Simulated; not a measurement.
Runs of the program on NiO2. It takes space group P-3m1 (No. 164, trigonal). Conventional cell: a = 2.799 Å, b = 2.799 Å, c = 4.618 Å, α = 90.00°, β = 90.00°, γ = 120.00°. Around Ni (site symmetry -3m) lie 6 O at 1.88 Å. O (site symmetry 3m) is surrounded by 3 Ni at 1.88 Å. The cell comes from a database or a generator and needn't be the stable form of this composition.

| task | level | potentials or basis | spin | U | fixed moment (μB) | cell | k mesh | cutoff (eV) | smearing | start of the occupations | double counting | hubbard projectors | scf lower state search | crystal symmetry | basis error allowed | other keys | gap on the mesh (eV) | pressure (GPa) | moment (μB) | largest force (eV/Å) |
| --- | --- | --- | --- | --- | --- | --- | --- | --- | --- | --- | --- | --- | --- | --- | --- | --- | --- | --- | --- | --- |
| single point | PBEsol+U | all-electron LAPW, relativistic spinors | non-collinear, random start, SOC | Ni d U = 7 eV | - | as given | 8 × 8 × 4 | 475 | tetrahedron-uncorrected | auto | amf | ortho-atomic | - | - | 0.001 eV/atom | scf.occupations.width = left out; … | 1.64 | (a) | 0.00 | 0.48 |
| single point | r2SCAN+D3(BJ)+ATM+U | all-electron LAPW, scalar-relativistic | collinear, program default start | Ni d U = 6 eV | 1.0 | cell stretched | - | 450 | tetrahedron | auto | fll | atomic | off | detect False | 0.001 eV/atom | scf.lower_state_search = off; crystal.symmetry = detect False | - | -3.2 | - | (b) |
| optical spectrum | r2SCAN+D3(BJ)+U | all-electron LAPW, scalar-relativistic | collinear, random start, moments held on the sites | Ni d U = 2 eV | - | volume scaled by 1.04 | 11 × 11 × 6 | 463 | gaussian 0.01 eV | random | fll | ortho-atomic | - | - | 0.001 eV/atom | - | 0.59 | - | 0.00 | - |
| optical spectrum | r2SCAN+U | all-electron LAPW, point nuclei | collinear, random start | Ni d U = 3.5 eV | - | cell strained at random at fixed volume | 11 × 11 × 6 | 530 | fermi-dirac 0.15 eV | random | fll | ortho-atomic | - | - | 0.0005 eV/atom | - | 1.07 | - | 0.00 | - |
| relaxation of the atoms | RPBE+D3(BJ)+U | all-electron LAPW, relativistic spinors | non-collinear, ferromagnetic start, SOC | Ni d U = 4.5 eV | - | atoms relaxed from: cell strained at random at fixed volume | 8 × 8 × 4 | - | fermi-dirac 0.05 eV | auto | fll | ortho-atomic | - | - | 0.002 eV/atom | - | 1.40 | -2.3 | 0.00 | - |

Task: Estimate the missing entries.

Result: (a) -5.2; (b) 0.60.

Caveats: the magnetic state may not be the lowest; U is the effective U less J, on atomic orbitals that reach past the spheres; the starting moments weren't kept (some runs); local fields are left out (some runs); the typed start of the occupations wasn't kept (some runs); spectra need much finer meshes, so this one isn't converged (some runs); independent-particle spectra lack excitons (some runs).

A k mesh can miss the band edges.

Run times: 5 timed runs behind this (inputs of 3 atoms) took 3.8 to 15 min of wall time each (median 5.2 min), on 4 threads of various Arm Neoverse and Intel Xeon processors. Among them: PBEsol+U single point with spin-orbit coupling, 4.8 min; RPBE+D3(BJ)+U relaxation with spin-orbit coupling, 5.2 min. Launch command: `dft run input.yaml --threads 4 --pin off --max-ram 10240MiB --backend cpu --events-out ev --progress --plain --runs-dir out`. Each time covers all that its run computed. The hosts were shared, and the program was a development build.
